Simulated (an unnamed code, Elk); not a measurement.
**Mg K-edge absorption of Mg**

```yaml
crystal:
  lattice:
    - [0.00000, 2.24426, 2.24426]
    - [2.24426, 0.00000, 2.24426]
    - [2.24426, 2.24426, 0.00000]
  atoms:
    - { symbol: Mg, position: [0.00000, 0.00000, 0.00000] }
```

Structure from Materials Project entry mp-1056702 (possibly hypothetical), not relaxed further.

Theory: Elk 11.2.3 with local patches, DFT, PBE, all-electron APW+lo, Dirac cores, scalar-relativistic bands.

Numerical set-up: a Γ-centred 11×11×11 k mesh, Fermi–Dirac smearing of 0.272 eV, R·Kmax = 8 on the mean sphere radius, lmax = 10, no spin polarisation; local orbitals for empty d or f shells were added to the species files; the unnamed code's LAPW agrees with Elk's plain run of this crystal in finding no gap (where the two part, Elk's levels and gaps are left out).

The Mg 1s shell is put among the bands by a local orbital, and Im ε is summed over dipole transitions between independent particles: no core hole and no many-body shifts, Lorentzian width 0.27 eV, then smoothed by a Gaussian of σ = 0.45 eV. The mean is that of the xx, yy and zz components. Energies count from the threshold (the core level to the lowest empty state), 1256 eV on the Kohn–Sham scale; measured edges lie higher. Heights depend on the basis, and the smearing of the occupations adds weight just under the threshold. Peak positions grow less certain, by 1 to 2 eV, past some 12 eV over an onset, and fine ripples come from the finite k mesh.

Intensity scaled to 100 at the maximum of the mean:

```
E − threshold (eV)  mean
              -1.5     4
              -0.5    12
               0.5    29
               1.4    40
               2.4    41
               3.3    43
               4.3    44
               5.2    49
               6.2    57
               7.1    71
               8.1    73
               9.0    68
              10.0    61
              10.9    63
              11.9    71
              12.8    81
              13.8    92
              14.7    97
              15.7    94
              16.6    99
              17.6    94
```

(1) List the distinct peaks of the mean spectrum (prominence of 5 units or more within this range), on the full energy grid.

Answers

(1) 7.6 eV (75), 17.0 eV (100).

Wall times: unnamed code, 4.2 s, on one thread of Arm Neoverse N1 or Arm Neoverse V2. The hosts were shared with other jobs. The unnamed code was a development build.
